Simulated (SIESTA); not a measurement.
Runs of SIESTA 5.4.2 on CrB2. The structure is hexagonal, space group P6/mmm (No. 191). The conventional cell has a = 2.970 Å, b = 2.970 Å, c = 3.070 Å, α = 90.00°, β = 90.00°, γ = 120.00°. Around Cr (site symmetry 6/mmm) lie 12 B at 2.30 Å. Around B (site symmetry -6m2) lie 3 B at 1.71 Å. 

| level | potentials or basis | cell | gap on the mesh (eV) | pressure (GPa) | moment (μB) | largest force (eV/Å) |
| --- | --- | --- | --- | --- | --- | --- |
| PBE | PseudoDojo 0.4 standard (PBE files), DZP (energy shift 0.003 Ry; two zetas on semicore shells) | atoms moved at random, drawn with an rms of 0.05 Å | none | 0.0 | 1.49 | 1.34 |
| PBEsol | PseudoDojo 0.4 standard (PBEsol files), DZP (energy shift 0.003 Ry; two zetas on semicore shells) | as given | none | -7.8 | (a) | - |
| PBEsol | PseudoDojo 0.4 standard (PBEsol files), DZP (energy shift 0.003 Ry; two zetas on semicore shells) | atoms moved at random, drawn with an rms of 0.05 Å | none | -7.3 | 1.28 | 1.36 |
| PBE | PseudoDojo 0.4 standard (PBE files), DZP (energy shift 0.003 Ry; two zetas on semicore shells) | as given | none | -0.8 | 1.47 | - |

Alike in all rows: task single point; spin collinear, ferromagnetic start; k mesh 10 × 10 × 9; smearing fermi-dirac 0.05 eV; grid cutoff 800 Ry; energy shift 0.003 Ry.

Question: Estimate the missing entries.

Answer: (a) 1.30.

Caveats: the basis of atomic orbitals isn't converged, which shifts pressures, moduli and gaps; a cell with one magnetic atom can't hold antiferromagnetic order, which such compounds often take.

A gap of «none» marks a metal or a gap under the smearing width.

Wall time of the runs with 3 atoms in the input: PBE single point (2 runs), 8 to 8.2 min each on one thread of Intel Xeon 6975P-C (Granite Rapids); PBEsol single point (2 runs), 11 to 12 min each on one thread of Arm Neoverse V1. Launch command: `siesta CrB2.fdf > CrB2.out 2>&1`. This isn't a like-for-like benchmark. The hosts were shared with other jobs.
